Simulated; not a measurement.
# CaF2 (Fluorite) (Fm-3m): settings compared

The runs below take CaF2 (Fluorite) through band structure, single point, equation of state, with PBE, r2SCAN, LDA.

Program: an electronic-structure code. These are calculated values, not measurements. Logs are shortened: lines on timing, memory, paths and dates and some standing lists are left out, and cuts for length are marked.

## 1. The crystal as given

The structure is cubic, space group Fm-3m (No. 225). Conventional cell: a = 5.462 Å, b = 5.462 Å, c = 5.462 Å, α = 90.00°, β = 90.00°, γ = 90.00°. Around Ca (site symmetry m-3m) lie 8 F at 2.37 Å. Around F (site symmetry -43m) lie 4 Ca at 2.37 Å.

## 2. Band structure, PBE

Input file input.yaml:

```yaml
crystal:
  lattice:
    - [0.0, 2.731, 2.731]
    - [2.731, 0.0, 2.731]
    - [2.731, 2.731, 0.0]
  atoms:
    - { symbol: Ca, position: [0.0, 0.0, 0.0] }
    - { symbol: F, position: [0.75, 0.75, 0.75] }
    - { symbol: F, position: [0.25, 0.25, 0.25] }
hamiltonian:
  xc: pbe
  pseudopotentials: { kind: paw }
kpoints:
  mp_grid: { grid: [8, 8, 8] }
  band_path:
    path:
      - [[0.0, 0.0, 0.0], [0.5, 0.0, 0.5], [0.5, 0.25, 0.75], [0.375, 0.375, 0.75], [0.0, 0.0, 0.0], [0.5, 0.5, 0.5], [0.625, 0.25, 0.625], [0.5, 0.25, 0.75], [0.5, 0.5, 0.5], [0.375, 0.375, 0.75]]
      - [[0.625, 0.25, 0.625], [0.5, 0.0, 0.5]]
    npoints: 14
scf:
  occupations: { method: fermi_dirac, width: 0.05 }
  n_extra_bands: 7
output:
  forces: true
  stress: true
  eigenvalues: true
  fatbands: true
```

Potentials or basis: built-in PAW.

Run with:

```bash
$ dft run input.yaml --threads 2 --pin off --max-ram 5632MiB --backend cpu --events-out ev --progress --plain --runs-dir out
```

The log of the run:

```text
Warning: RAYON_NUM_THREADS=2 ignored (pool sized by the plan → 2); use --threads N
scf.n_extra_bands = 7 over 12 filled bands (N_el = 24.0): the run solves 19 bands
Engine: dft, x86_64-unknown-linux-gnu
Pseudopotentials: kind: paw
Pseudopotential: Ca, paw, valence charge 10, recommended cutoff 420 eV (normal), Ca.paw
Pseudopotential: F, paw, valence charge 7, recommended cutoff 420 eV (normal), F.paw
Functional definition: PBE
  parameter kappa = 0.804
  parameter beta = 0.06672455060314922
  exchange = pbe_x(kappa = kappa, mu = beta*pi^2/3)
  correlation = pbe_c(beta = beta)
Crystal: 3 atoms, lattice volume = 40.738 Å³
Basis set: ecut = 420 eV, 821 PW (Γ), exchange–correlation on 54×54×54 points (8 copies of the dense FFT grid, shifted against one another)
Bands: 19, of which v1, the nominal top of the filled ones, is band 12 counted from 1 (11 counted from 0)
Symmetry: 48 space group operations
Space group: Fm-3m (ITA 225), of the structure as read, at distance tolerance 3.4e-5 Å
k-points: 29 of 512
Non-local potential: Ca, projectors of the file, l = 0: 3, l = 1: 2, l = 2: 2
Non-local potential: F, projectors of the file, l = 0: 2, l = 1: 2, l = 2: 1
PAW form: soft (Blöchl's): semilocal exchange-correlation on the pseudo side does not see the compensation charge
PAW one-centre angular grid: Ca, 110 points (default); XC on 64 Gauss nodes
PAW one-centre angular grid: F, 110 points (default); XC on 64 Gauss nodes
Initial density: superposition of atomic densities (neutral atoms: chi_scale 0, normalization atom), corrected by the library's trained network
Initial wavefunctions: pseudopotential atomic-orbital guess
Functional: x = pbe(κ = 0.804, μ = 0.2195149727645171), c = pbe(β = 0.06672455060314922)
SCF iter   1: F=—  HF=-3439.803320 eV  |F-HF|=—  |Δ(HF+E_count)|=         —  Δρ=1.28e-3  dr2=5.03e-4  ethr=1.77e-3  ⟨swp⟩=8.1  Hψ=3535  notcnv=0  defer=1
preconditioner: auto → none  [insulator: Δε(μ)=7.307 eV  Ē_g=19.753 eV  σ=0.050 eV  W_gap=1.00  n_scr=14 (ndim 8)  ℏωp=27.3 eV  f_vac=0.118  D(μ)=0.00/eV (n_scr^D=0)  ε∞_Penn≈2.9]
SCF iter   2: F=—  HF=-3439.803898 eV  |F-HF|=—  |Δ(HF+E_count)|=   5.79e-4  Δρ=1.82e-3  dr2=9.81e-4  ethr=2.10e-6  ⟨swp⟩=2.0  Hψ=1120  notcnv=0  defer=1
SCF iter   3: F=—  HF=-3439.803674 eV  |F-HF|=—  |Δ(HF+E_count)|=   2.25e-4  Δρ=6.21e-4  dr2=1.35e-4  ethr=2.10e-6  ⟨swp⟩=2.0  Hψ=694  notcnv=0  defer=1
SCF iter   4: F=—  HF=-3439.803683 eV  |F-HF|=—  |Δ(HF+E_count)|=   8.81e-6  Δρ=2.10e-4  dr2=1.62e-5  ethr=5.61e-7  ⟨swp⟩=2.3  Hψ=687  notcnv=0  defer=1
SCF iter   5: F=—  HF=-3439.803421 eV  |F-HF|=—  |Δ(HF+E_count)|=   2.61e-4  Δρ=2.13e-5  dr2=2.02e-7  ethr=6.74e-8  ⟨swp⟩=2.0  Hψ=776  notcnv=0  defer=1
SCF iter   6: F=—  HF=-3439.803421 eV  |F-HF|=—  |Δ(HF+E_count)|=   5.83e-8  Δρ=2.16e-5  dr2=1.81e-7  ethr=4.17e-10  ⟨swp⟩=7.3  Hψ=2419  notcnv=0
SCF iter   7: F=-3439.803421 eV  HF=-3439.803421 eV  |F-HF|=2.50e-8  |Δ(HF+E_count)|=   4.79e-8  Δρ=8.43e-6  dr2=2.73e-8  ethr=4.17e-10  ⟨swp⟩=2.2  Hψ=1727  notcnv=0
SCF 1 converged in 7 iterations: F = -3439.803421 eV  dr2 = 2.73e-8
NSCF: frozen V_eff on 142 k-points
SCF converged after 7 iterations
Free energy (F): -3439.803421 eV
Harris-Foulkes:  -3439.803421 eV  (|F-HF|=2.50e-8)
Internal energy: -3439.803421 eV  (E = F + TS)
E sigma→0 (E₀):  -3439.803421 eV
Fermi energy:    7.047518 eV
--- Per-component energies (eV) ---
  E_band       = -186.472180
  E_kinetic    = 694.018536
  E_local      = -1788.703616  (includes V_loc(G=0)·N_el)
  E_nonlocal   = 210.138155
  E_hartree    = 636.783165
  E_xc         = -299.060004
  E_vxc        = -378.627929  (∫ρ·V_xc dr)
  E_paw        = -1259.593402  (= ΣΔE_a)
  E_vpaw       = -196.871860  (= ΣTr[D̂ρ^β])
  E_aug_tail   = 0.004108  (compensation charges beyond the density's cutoff)
  E_ewald      = -1633.390363
  E_smearing   = -0.000000  (= −TS)
  E_closure    = -0.000000  (closes the sum)
  Σ components = -3439.803421   (vs F -3439.803421, Δ=0.00e0)
--- Forces (eV/Å), atoms counted from 1 ---
  atom   1  Ca    -0.00000000    -0.00000000     0.00000000
  atom   2  F     -0.00000000     0.00000000     0.00000000
  atom   3  F     -0.00000000     0.00000000     0.00000000
  max |Σ_I F_I| component: 1.27e-17 eV/Å
--- Stress (GPa, compression-positive) ---
        2.205451      -0.000000       0.000000
        0.000000       2.205451      -0.000000
       -0.000000      -0.000000       2.205451
  P = ⅓ Tr σ = 2.2055 GPa (22.055 kbar)
--- Band table (eV; the first three rows and the last of 29) ---
  k-point 0: bands = ["-32.7060", "-16.6001", "-15.8322", "-13.6444", "-13.6444", "-13.6444", "1.2230", "1.2230", "1.2230", "3.0721", "3.0721", "3.0721", "10.6272", "12.4973", "12.4973", "14.5513", "14.5513", "14.5513", "20.2776"]
  k-point 1: bands = ["-32.7012", "-16.6400", "-15.8714", "-13.6505", "-13.6505", "-13.5759", "1.2934", "1.2934", "1.3501", "2.8915", "3.0002", "3.0002", "11.0263", "12.5297", "12.5297", "14.4028", "14.5118", "14.5118", "19.5715"]
  k-point 2: bands = ["-32.6895", "-16.7074", "-15.9986", "-13.6652", "-13.6652", "-13.4038", "1.4775", "1.4775", "1.6499", "2.5141", "2.8184", "2.8184", "11.9287", "12.6069", "12.6069", "14.1676", "14.4159", "14.4159", "18.3003"]
  k-point 28: bands = ["-32.6620", "-16.5852", "-16.5852", "-13.7502", "-13.3098", "-13.3098", "1.0770", "1.2004", "2.2866", "2.2866", "3.0494", "3.2365", "11.7756", "13.0745", "13.2620", "13.2620", "14.2115", "17.7627", "18.9835"]
```

It took 1.8 s on 2 threads of Intel Xeon Platinum 8488C (Sapphire Rapids), shared host; peak memory 0.36 GiB.

What came out:

```yaml
Free_energy: -3439.8034 eV
Pressure: 2.2 GPa
Band_gap_on_the_k_mesh: 7.30 eV, indirect (least direct gap 7.56 eV)
Band_gap_along_the_path: 7.30 eV, indirect (least direct gap 7.56 eV)
```

Levels at the corners of the path, in eV from the valence-band top:
```
point  band 10  band 11  band 12  band 13  band 14  band 15
    Γ    -0.25    -0.25    -0.25     7.30     9.17     9.17
    X    -0.36    -0.36     0.00     8.13     9.52    10.08
    W    -1.04    -0.28    -0.09     8.45     9.75     9.94
    K    -0.64    -0.44    -0.10     8.38     9.71     9.81
    Γ    -0.25    -0.25    -0.25     7.30     9.17     9.17
    L    -1.24    -0.83    -0.83     9.39     9.39     9.75
    U    -0.64    -0.44    -0.10     8.38     9.71     9.81
    W    -1.04    -0.28    -0.09     8.45     9.75     9.94
    L    -1.24    -0.83    -0.83     9.39     9.39     9.75
    K    -0.64    -0.44    -0.10     8.38     9.71     9.81
    U    -0.64    -0.44    -0.10     8.38     9.71     9.81
    X    -0.36    -0.36     0.00     8.13     9.52    10.08
```

Caveat: the pressure holds a Pulay correction of +0.6 GPa for the finite cutoff.

## 3. Band structure, r2SCAN

input.yaml: that of step 2 with these lines changed.

```diff
@@ -10,3 +10,3 @@
 hamiltonian:
-  xc: pbe
+  xc: r2scan
   pseudopotentials: { kind: paw }
@@ -26,2 +26,2 @@
   eigenvalues: true
-  fatbands: true
+  fatbands: false
```

Potentials or basis: built-in PAW.

Run with:

```bash
$ dft run input.yaml --threads 2 --pin off --max-ram 5632MiB --backend cpu --events-out ev --progress --plain --runs-dir out
```

It took 2.5 s on 2 threads of Intel Xeon Platinum 8488C (Sapphire Rapids), shared host; peak memory 0.47 GiB.

Results (log left out):

```
Free energy             : -3448.1179 eV
Pressure                : -1.1 GPa
Band gap on the k mesh  : 7.96 eV, indirect (least direct gap 8.22 eV)
Band gap along the path : 7.96 eV, indirect (least direct gap 8.22 eV)
```

Levels at the corners of the path, in eV from the valence-band top:
| point | band 9 | band 10 | band 11 | band 12 | band 13 | band 14 | band 15 | band 16 |
| --- | --- | --- | --- | --- | --- | --- | --- | --- |
| Γ | -2.09 | -0.26 | -0.26 | -0.26 | 7.96 | 9.99 | 9.99 | 12.16 |
| X | -1.66 | -0.35 | -0.35 | 0.00 | 8.75 | 10.45 | 10.91 | 11.80 |
| W | -1.04 | -1.04 | -0.27 | -0.09 | 9.08 | 10.56 | 10.86 | 10.86 |
| K | -1.51 | -0.63 | -0.44 | -0.10 | 9.02 | 10.62 | 10.63 | 11.27 |
| Γ | -2.09 | -0.26 | -0.26 | -0.26 | 7.96 | 9.99 | 9.99 | 12.16 |
| L | -1.27 | -1.24 | -0.84 | -0.84 | 10.18 | 10.18 | 10.67 | 11.24 |
| U | -1.51 | -0.63 | -0.44 | -0.10 | 9.02 | 10.62 | 10.63 | 11.27 |
| W | -1.04 | -1.04 | -0.27 | -0.09 | 9.08 | 10.56 | 10.86 | 10.86 |
| L | -1.27 | -1.24 | -0.84 | -0.84 | 10.18 | 10.18 | 10.67 | 11.24 |
| K | -1.51 | -0.63 | -0.44 | -0.10 | 9.02 | 10.62 | 10.63 | 11.27 |
| U | -1.51 | -0.63 | -0.44 | -0.10 | 9.02 | 10.62 | 10.63 | 11.27 |
| X | -1.66 | -0.35 | -0.35 | 0.00 | 8.75 | 10.45 | 10.91 | 11.80 |

Caveat: the PAW data sets come from PBE, with cores solved anew for the run's functional, which leaves a small shift of forces and pressure.

## 4. Single point, LDA, 12.76 Å³/atom (volume scaled by 0.94)

Input file input.yaml:

```yaml
crystal:
  lattice:
    - [0.0, 2.6752496629, 2.6752496629]
    - [2.6752496629, 0.0, 2.6752496629]
    - [2.6752496629, 2.6752496629, 0.0]
  atoms:
    - { symbol: Ca, position: [0.0, 0.0, 0.0] }
    - { symbol: F, position: [0.75, 0.75, 0.75] }
    - { symbol: F, position: [0.25, 0.25, 0.25] }
hamiltonian:
  xc: lda
  pseudopotentials: { kind: paw }
kpoints:
  mp_grid: { grid: [8, 8, 8] }
scf:
  occupations: { method: fermi_dirac, width: 0.05 }
output:
  forces: true
  stress: true
  eigenvalues: true
```

Run with:

```bash
$ dft run input.yaml --threads 2 --pin off --max-ram 5632MiB --backend cpu --events-out ev --progress --plain --runs-dir out
```

Wall time 0.57 s (2 threads of Intel Xeon Platinum 8488C (Sapphire Rapids), shared host); peak memory 0.34 GiB.

Results (log left out):

```
Free energy            : -3366.6538 eV
Pressure               : -1.4 GPa
Band gap on the k mesh : 7.30 eV, indirect (least direct gap 7.56 eV)
```

Caveat: the pressure holds a Pulay correction of +0.9 GPa for the finite cutoff; the PAW data sets come from PBE, with cores solved anew for the run's functional, which leaves a small shift of forces and pressure.

## 5. Single point, LDA, 13.04 Å³/atom (volume scaled by 0.96)

input.yaml: that of step 4 with these lines changed.

```diff
@@ -2,5 +2,5 @@
   lattice:
-    - [0.0, 2.6752496629, 2.6752496629]
-    - [2.6752496629, 0.0, 2.6752496629]
-    - [2.6752496629, 2.6752496629, 0.0]
+    - [0.0, 2.69409007, 2.69409007]
+    - [2.69409007, 0.0, 2.69409007]
+    - [2.69409007, 2.69409007, 0.0]
   atoms:
```

Run with:

```bash
$ dft run input.yaml --threads 2 --pin off --max-ram 5632MiB --backend cpu --events-out ev --progress --plain --runs-dir out
```

It took 0.54 s on 2 threads of Intel Xeon Platinum 8488C (Sapphire Rapids), shared host; peak memory 0.34 GiB.

The run converged. Its results:

```yaml
Free_energy: -3366.6417 eV
Pressure: -3.3 GPa
Band_gap_on_the_k_mesh: 7.17 eV, indirect (least direct gap 7.43 eV)
```

Caveat: the pressure holds a Pulay correction of +0.9 GPa for the finite cutoff; the PAW data sets come from PBE, with cores solved anew for the run's functional, which leaves a small shift of forces and pressure.

## 6. Single point, LDA, 13.31 Å³/atom (volume scaled by 0.98)

input.yaml: that of step 5 with these lines changed.

```diff
@@ -2,5 +2,5 @@
   lattice:
-    - [0.0, 2.69409007, 2.69409007]
-    - [2.69409007, 0.0, 2.69409007]
-    - [2.69409007, 2.69409007, 0.0]
+    - [0.0, 2.7126705887, 2.7126705887]
+    - [2.7126705887, 0.0, 2.7126705887]
+    - [2.7126705887, 2.7126705887, 0.0]
   atoms:
```

Potentials or basis: built-in PAW.

Run with:

```bash
$ dft run input.yaml --threads 2 --pin off --max-ram 5632MiB --backend cpu --events-out ev --progress --plain --runs-dir out
```

Run time: 0.55 s. Hardware: 2 threads of Intel Xeon Platinum 8488C (Sapphire Rapids), shared host; peak memory 0.34 GiB.

The run converged. Its results:

```
Free energy            : -3366.6211 eV
Pressure               : -5.0 GPa
Band gap on the k mesh : 7.04 eV, indirect (least direct gap 7.31 eV)
```

Caveat: the pressure holds a Pulay correction of +0.8 GPa for the finite cutoff; the PAW data sets come from PBE, with cores solved anew for the run's functional, which leaves a small shift of forces and pressure.

## 7. Single point, LDA, 13.58 Å³/atom

input.yaml: that of step 6 with these lines changed.

```diff
@@ -2,5 +2,5 @@
   lattice:
-    - [0.0, 2.7126705887, 2.7126705887]
-    - [2.7126705887, 0.0, 2.7126705887]
-    - [2.7126705887, 2.7126705887, 0.0]
+    - [0.0, 2.731, 2.731]
+    - [2.731, 0.0, 2.731]
+    - [2.731, 2.731, 0.0]
   atoms:
```

Run with:

```bash
$ dft run input.yaml --threads 2 --pin off --max-ram 5632MiB --backend cpu --events-out ev --progress --plain --runs-dir out
```

It took 0.6 s on 2 threads of Intel Xeon Platinum 8488C (Sapphire Rapids), shared host; peak memory 0.34 GiB.

It converged, with:

- Free energy: -3366.5919 eV
- Pressure: -6.5 GPa
- Band gap on the k mesh: 6.93 eV, indirect (least direct gap 7.18 eV)

Caveat: the pressure holds a Pulay correction of +0.8 GPa for the finite cutoff; the PAW data sets come from PBE, with cores solved anew for the run's functional, which leaves a small shift of forces and pressure.

## 8. Single point, LDA, 13.85 Å³/atom (volume scaled by 1.02)

input.yaml: that of step 7 with these lines changed.

```diff
@@ -2,5 +2,5 @@
   lattice:
-    - [0.0, 2.731, 2.731]
-    - [2.731, 0.0, 2.731]
-    - [2.731, 2.731, 0.0]
+    - [0.0, 2.7490866198, 2.7490866198]
+    - [2.7490866198, 0.0, 2.7490866198]
+    - [2.7490866198, 2.7490866198, 0.0]
   atoms:
@@ -20 +20,5 @@
   eigenvalues: true
+  write_density: true
+  write_potential: true
+  elf: true
+  volumetric_format: npy
```

Run with:

```bash
$ dft run input.yaml --threads 2 --pin off --max-ram 5632MiB --backend cpu --events-out ev --progress --plain --runs-dir out
```

Run time: 0.71 s. Hardware: 2 threads of Intel Xeon Platinum 8488C (Sapphire Rapids), shared host; peak memory 0.35 GiB.

The run converged. Its results:

| Property | Result |
| --- | --- |
| Free energy | -3366.5555 eV |
| Pressure | -7.8 GPa |
| Band gap on the k mesh | 6.81 eV, indirect (least direct gap 7.07 eV) |

Caveat: the pressure holds a Pulay correction of +0.8 GPa for the finite cutoff; the PAW data sets come from PBE, with cores solved anew for the run's functional, which leaves a small shift of forces and pressure.

## 9. Single point, LDA, 14.12 Å³/atom (volume scaled by 1.04)

Input file input.yaml:

```yaml
crystal:
  lattice:
    - [0.0, 2.7669383318, 2.7669383318]
    - [2.7669383318, 0.0, 2.7669383318]
    - [2.7669383318, 2.7669383318, 0.0]
  atoms:
    - { symbol: Ca, position: [0.0, 0.0, 0.0] }
    - { symbol: F, position: [0.75, 0.75, 0.75] }
    - { symbol: F, position: [0.25, 0.25, 0.25] }
hamiltonian:
  xc: lda
  pseudopotentials: { kind: paw }
kpoints:
  mp_grid: { grid: [8, 8, 8] }
scf:
  occupations: { method: fermi_dirac, width: 0.05 }
output:
  forces: true
  stress: true
  eigenvalues: true
```

Potentials or basis: built-in PAW.

Run with:

```bash
$ dft run input.yaml --threads 2 --pin off --max-ram 5632MiB --backend cpu --events-out ev --progress --plain --runs-dir out
```

Run time: 0.57 s. Hardware: 2 threads of Intel Xeon Platinum 8488C (Sapphire Rapids), shared host; peak memory 0.34 GiB.

Results (log left out):

| Property | Result |
| --- | --- |
| Free energy | -3366.5128 eV |
| Pressure | -9.0 GPa |
| Band gap on the k mesh | 6.70 eV, indirect (least direct gap 6.95 eV) |

Caveat: the pressure holds a Pulay correction of +0.8 GPa for the finite cutoff; the PAW data sets come from PBE, with cores solved anew for the run's functional, which leaves a small shift of forces and pressure.

## 10. Single point, LDA, 14.39 Å³/atom (volume scaled by 1.06)

input.yaml: that of step 9 with these lines changed.

```diff
@@ -2,5 +2,5 @@
   lattice:
-    - [0.0, 2.7669383318, 2.7669383318]
-    - [2.7669383318, 0.0, 2.7669383318]
-    - [2.7669383318, 2.7669383318, 0.0]
+    - [0.0, 2.784562618, 2.784562618]
+    - [2.784562618, 0.0, 2.784562618]
+    - [2.784562618, 2.784562618, 0.0]
   atoms:
```

Run with:

```bash
$ dft run input.yaml --threads 2 --pin off --max-ram 5632MiB --backend cpu --events-out ev --progress --plain --runs-dir out
```

Run time: 0.53 s. Hardware: 2 threads of Intel Xeon Platinum 8488C (Sapphire Rapids), shared host; peak memory 0.35 GiB.

It converged, with:

| Property | Result |
| --- | --- |
| Free energy | -3366.4647 eV |
| Pressure | -10.0 GPa |
| Band gap on the k mesh | 6.59 eV, indirect (least direct gap 6.84 eV) |

Caveat: the pressure holds a Pulay correction of +0.8 GPa for the finite cutoff; the PAW data sets come from PBE, with cores solved anew for the run's functional, which leaves a small shift of forces and pressure.

## 11. Equation of state, LDA

No new run: the results of the series are fitted here.

What came out:

```
Equilibrium volume : 12.59 Å³/atom (rough: see the caveat)
Bulk modulus       : 102 GPa (rough)
```

Energy against volume, from the lowest point:
| volume (Å³/atom) | energy (meV/atom) |
| --- | --- |
| 12.764 | 0.00 |
| 13.036 | 4.04 |
| 13.308 | 10.92 |
| 13.579 | 20.65 |
| 13.851 | 32.78 |
| 14.122 | 47.00 |
| 14.394 | 63.04 |

Caveat: the minimum lies near or beyond the end of the volumes run.

## 12. The runs side by side

| task | level | cutoff (eV) | points for each segment of the path | gap on the mesh (eV) | pressure (GPa) |
| --- | --- | --- | --- | --- | --- |
| band structure | PBE | 420 | 14 | 7.30 | 2.2 |
| band structure | r2SCAN | 500 | 14 | 7.96 | -1.1 |
| equation of state | LDA | 420 | - | - | - |

Alike in all rows: potentials or basis built-in PAW; no spin polarisation; cell as given; k mesh 8 × 8 × 8; smearing fermi-dirac 0.05 eV.

Caveats: the PAW data sets come from PBE, with cores solved anew for the run's functional, which leaves a small shift of forces and pressure (some runs); the minimum lies near or beyond the end of the volumes run (some runs).

Absolute energies hang on the potentials; compare differences alone.
